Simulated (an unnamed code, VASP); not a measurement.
**Two plane-wave programs on TiSe**

```
Se Ti
1.0
     3.58257    0.00000    0.00000
    -1.79129    3.10260    0.00000
     0.00000    0.00000    6.26119
Se Ti
2 2
Direct
  0.66667 0.33333 0.75000
  0.33333 0.66667 0.25000
  0.00000 0.00000 0.50000
  0.00000 0.00000 0.00000
```

Change from the starting cell: volume scaled by 1.02.

Alike in both runs: task single point; functional PBE; k mesh 9 × 9 × 5; occupations fermi-dirac, width 0.05 eV; no spin polarisation.

|  | VASP | unnamed code |
| --- | --- | --- |
| version | VASP 6.6.1 | unnamed code |
| potentials or method | VASP PAW PBE potentials, release 64 (Se, Ti_sv) | unnamed-code PAW |
| plane-wave cutoff (eV) | 520 | 420 |
| valence electrons in the cell | 36 | 56 |

VASP gave:

| Quantity | Value |
| --- | --- |
| gap on the k mesh at the Fermi level (eV) | none |
| pressure (GPa) | 2.3 |
| largest component of the traceless stress (GPa) | 6.07 |

Estimate the unnamed code's values.

gap on the k mesh at the Fermi level (eV): none; pressure (GPa): 2.1; largest component of the traceless stress (GPa): 6.06.

A gap of «none» marks a metal or a gap that the smearing closes. The two sets of potentials don't hold the same shells in valence.

Run times:

|  | VASP | unnamed code |
| --- | --- | --- |
| wall time | not given | 3.1 s |
| run on | 1 core | 2 threads |
| processor | Intel Xeon Platinum 8488C (Sapphire Rapids) | Arm Neoverse V1 |
| launch command | `mpirun -np 1 vasp_std > vasp.out` | `dft run input.yaml --threads 2 --pin off --max-ram 5120MiB --backend cpu --events-out ev --progress --plain --runs-dir out` |

Each run was timed once on a shared host, so it is rough. A time includes anything else that the run computed. The unnamed code was a development build.
